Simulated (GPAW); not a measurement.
Runs of GPAW 26.7.0 on TiSi. It takes space group Amm2 (No. 38, orthorhombic). The conventional cell has a = 3.799 Å, b = 3.613 Å, c = 4.279 Å, α = 90.00°, β = 90.00°, γ = 90.00°. Ti (site symmetry mm2) has 8 Si at 2.62 to 2.90 Å and 4 Ti at 2.80 Å as nearest neighbours. Around Si (site symmetry mm2) lie 8 Ti at 2.62 to 2.90 Å and 4 Si at 2.80 Å. The cell comes from a database or a generator and needn't be the stable form of this composition.

| task | level | potentials or basis | cell | k mesh | band path | band points | gap on the mesh (eV) | pressure (GPa) | V0 of scaled cells (Å³/atom) | B0 (GPa) | largest force (eV/Å) |
| --- | --- | --- | --- | --- | --- | --- | --- | --- | --- | --- | --- |
| single point | PBEsol | PAW data sets generated in the run's folder for this functional, pw | as given | 7 × 10 × 10 | - | - | none | -4.3 | - | - | 0.04 |
| equation of state | PBEsol | PAW data sets generated in the run's folder for this functional, pw | as given | 7 × 10 × 10 | - | - | - | - | 14.29 | 147 | - |
| band structure | PBEsol | PAW data sets generated in the run's folder for this functional, pw | as given | 6 × 8 × 8 | GXSRAZGYX1A1TY,ZT | 60 | - | -4.1 | - | - | 0.03 |
| equation of state | LDA | the program's PAW data sets (release 1.2.1) made for this functional, pw | as given | 6 × 8 × 8 | - | - | - | - | 13.95 | (b) | - |
| single point | PBEsol | PAW data sets generated in the run's folder for this functional, pw | atoms moved at random, drawn with an rms of 0.05 Å | 7 × 10 × 10 | - | - | none | -4.3 | - | - | 0.07 |
| band structure | LDA | the program's PAW data sets (release 1.2.1) made for this functional, pw | as given | 6 × 8 × 8 | GXSRAZGYX1A1TY,ZT | 60 | - | (a) | - | - | 0.02 |

Alike in all rows: no spin polarisation; cutoff (eV) 600; smearing fermi-dirac 0.05 eV.

Estimate the missing entries.

(a) -7.6; (b) 152.

Caveats: the cell was scaled at fixed shape and fractional positions, which overstates the stiffness of a crystal with free parameters, most of all of layers and chains (some runs).

A gap of «none» marks a metal or a gap under the smearing width.

Runs at the PBE level aren't shown here.

Wall-clock times with 2 atoms in the input: LDA band structure, 28 s; PBEsol band structure, 29 s; PBEsol single point (2 runs), 30 to 77 s each; LDA equation of state, 2.3 min; PBEsol equation of state, 3.5 min. They ran on one thread of Arm Neoverse V2. The times give a sense of scale, and aren't a controlled comparison. The hosts were shared with other jobs.
